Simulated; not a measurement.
This is a zone-centre phonon calculation by perturbation theory with a PAW code on TiO2 (I4_1/amd) from a database structure; the level of theory is PBEsol. Cell and atoms come from a relaxation with PBEsol.

```yaml
crystal:
  lattice:
    - [-1.8846919695, 1.8846919695, 4.7773655184]
    - [1.8846919695, -1.8846919695, 4.7773655184]
    - [1.8846919695, 1.8846919695, -4.7773655184]
  atoms:
    - { symbol: Ti, position: [0.0, 0.0, 0.0] }
    - { symbol: Ti, position: [0.75, 0.25, 0.5] }
    - { symbol: O, position: [0.9574864604, 0.4574864604, 0.5] }
    - { symbol: O, position: [0.2074864604, 0.2074864604, 0.0] }
    - { symbol: O, position: [0.5425135396, 0.0425135396, 0.5] }
    - { symbol: O, position: [0.7925135396, 0.7925135396, 0.0] }
kpoints:
  mp_grid: { grid: [8, 8, 8] }
hamiltonian:
  xc: pbesol
scf:
  occupations: { method: fixed }
phonons:
  method: dfpt
  dielectric: true
  qpoints: [[0, 0, 0]]
  rigid_motions: translations
```

In the abridged output below, numbers in square brackets stand for lines, or ends of lines, that were taken out.
```
Pseudopotential: Ti, paw, valence charge 12, recommended cutoff 420 eV (normal)
Pseudopotential: O, paw, valence charge 6, recommended cutoff 420 eV (normal)
Functional definition: PBEsol
Crystal: 6 atoms, lattice volume = 67.878 Å³
[1]
Bands: 30, of which v1, the nominal top of the filled ones, is band 24 counted from 1 (23 counted from 0)
Symmetry: 16 space group operations
k-points: 260 of 512 (irreducible under 1 space group operation, time reversal used)
preconditioner: auto → none  [insulator: Δε(μ)=2.001 eV  ℏωp=25.5 eV]
SCF converged after 9 iterations
Free energy (F): -7199.733350 eV
Fermi energy:    7.219464 eV
--- Per-component energies (eV) ---
  E_band       = -455.594241
  E_kinetic    = 1245.126950
  E_local      = -3561.550057
  E_nonlocal   = 200.330656
  E_hartree    = 1377.789069
  E_xc         = -486.980034
  E_vxc        = -619.855335
  E_paw        = -2649.021484
  E_vpaw       = -475.234456
  E_ewald      = -3325.858298
  E_core_change = 0.419920
--- Phonons (Γ-DFPT): 5 representative perturbations + reference, on 260 of 512 k-points ---
[2]
  ε∞ (high-frequency dielectric tensor):
        6.852919     0.000000     0.000000
        0.000000     6.852919     0.000000
        0.000000     0.000000     6.278226
  ε⁰ (static dielectric tensor: ions relaxed, cell fixed):
       61.544559     0.000000     0.000000
        0.000000    61.544559     0.000000
        0.000000     0.000000    29.321898
  ε⁰ − ε∞ (ionic part):
       54.691640     0.000000     0.000000
        0.000000    54.691640     0.000000
        0.000000     0.000000    23.043673
  Born effective charges Z* (e; rows j = field, columns β = displacement):
    site 0:
[3]
    site 1:
[4]
    site 2:
[5]
    site 3:
[6]
    site 4:
[7]
    site 5:
[8]
  ε∞ is read to err by 2.1e-2, Z* by 2.6e-2 e
  optical modes at Γ without the LO–TO term, one row a degenerate level:
      ω (cm⁻¹)  modes    IR ((D/Å)²/amu)
[9]
  optical modes at Γ + LO–TO along q̂ = [1.0000, 0.0000, 0.0000]:
      ω (cm⁻¹)  modes    IR ((D/Å)²/amu)
[10]
  optical modes at Γ + LO–TO along q̂ = [0.0000, 1.0000, 0.0000]: as above
  optical modes at Γ + LO–TO along q̂ = [0.0000, 0.0000, 1.0000]:
      ω (cm⁻¹)  modes    IR ((D/Å)²/amu)
[11]
```

**Question.** Give the withheld lines. They hold the frequencies, the Born charges, cutoff and plane waves at Γ.

**Answer.**
```
[1]
Basis set: ecut = 420 eV, 1315 PW (Γ)
[2]
  Γ frequencies (cm⁻¹): 0.00 0.00 0.00 133.74 133.74 168.81 168.81 227.69 227.69 327.98 372.76 417.92 417.92 489.70 511.86 537.18 618.39 618.39
[3]
         6.54419    0.00000    0.00000
         0.00000    6.54419    0.00000
         0.00000    0.00000    5.72620
[4]
         6.54419    0.00000    0.00000
         0.00000    6.54419    0.00000
         0.00000    0.00000    5.72620
[5]
        -5.43233    0.00000    0.00000
         0.00000   -1.11186    0.00000
         0.00000    0.00000   -2.86310
[6]
        -1.11186    0.00000    0.00000
         0.00000   -5.43233    0.00000
         0.00000    0.00000   -2.86310
[7]
        -1.11186    0.00000    0.00000
         0.00000   -5.43233    0.00000
         0.00000    0.00000   -2.86310
[8]
        -5.43233    0.00000    0.00000
         0.00000   -1.11186    0.00000
         0.00000    0.00000   -2.86310
[9]
        133.74      2             0.0000
        168.81      2             0.0000
        227.69      2           146.9419
        327.98      1            78.8900
        372.76      1             0.0000
        417.92      2           112.9702
        489.70      1             0.0000
        511.86      1             0.0000
        537.18      1             0.0000
        618.39      2             0.0000
[10]
        133.74      2             0.0000
        168.81      2             0.0000
        227.69      1            73.4709
        327.98      1            78.8900
        339.05      1             1.3869
        372.76      1             0.0000
        417.92      1            56.4851
        489.70      1             0.0000
        511.86      1             0.0000
        537.18      1             0.0000
        618.39      2             0.0000
        841.08      1           128.5691
[11]
        133.74      2             0.0000
        168.81      2             0.0000
        227.69      2           146.9419
        372.76      1             0.0000
        417.92      2           112.9702
        489.70      1             0.0000
        511.86      1             0.0000
        537.18      1             0.0000
        618.39      2             0.0000
        708.81      1            78.8900
```

Run as `dft run input.yaml --threads 4 --pin off --max-ram 6451MiB --backend cpu --events-out ev --progress --plain --runs-dir out`.

**Question.** What wall time did it need on 4 threads of Arm Neoverse V1 (shared host), and how much host memory at the peak?

**Answer.** About 3.8 min, with a peak of 2.5 GiB.

The values are computed, spin-unpolarised, and not measurements.
